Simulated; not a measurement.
How the vibrations of ScAg change with volume

These are results of DFT PBE, scalar-relativistic, plane waves, PAW, not measurements. Plane waves to 420 eV; Γ-centred k mesh 12×12×12; Fermi-Dirac smearing of 0.15 eV. No spin polarisation. Phonons by linear response, acoustic sum rule imposed.

The cell, relaxed at this level:
```cif
data_structure
_symmetry_space_group_name_H-M 'Pm-3m'
_symmetry_Int_Tables_number 221
_cell_length_a 3.4403
_cell_length_b 3.4403
_cell_length_c 3.4403
_cell_angle_alpha 90.000
_cell_angle_beta 90.000
_cell_angle_gamma 90.000
_cell_volume 40.72
loop_
_atom_site_label
_atom_site_type_symbol
_atom_site_symmetry_multiplicity
_atom_site_Wyckoff_symbol
_atom_site_fract_x
_atom_site_fract_y
_atom_site_fract_z
_atom_site_occupancy
Sc1 Sc 1 b 0.50000 0.50000 0.50000 1
Ag1 Ag 1 a 0.00000 0.00000 0.00000 1
```

In a metal, frequencies depend on the k mesh and the smearing, soft modes most.

Cells at 0.98 and 1.02 times the equilibrium volume were relaxed in shape and atoms as far as symmetry leaves them free; γ = −d ln ν / d ln V, modes matched by rank.

Question: Give the optical frequencies at Γ (cm⁻¹) at the three volumes and the mode Grüneisen parameters.

Answer:
```
0.98 V    V  1.02 V     γ  degeneracy
   166  159     152  2.12           3
```

Question: What pressures hold the two strained cells, and what bulk modulus follows?

Answer: 1.68 GPa at 0.98 V and -1.50 GPa at 1.02 V, so B = −dP/d ln V ≈ 80 GPa.

Wall times, where recorded: PBE single point (2 runs, 2 atoms), 2.9 to 3 s each; PBE cell relaxation (2 atoms), 13 s; PBE phonon run (3 runs), 33 to 36 s each. They ran on one thread (processor not recorded). The times give a sense of scale, and aren't a controlled comparison. The program was a development build.
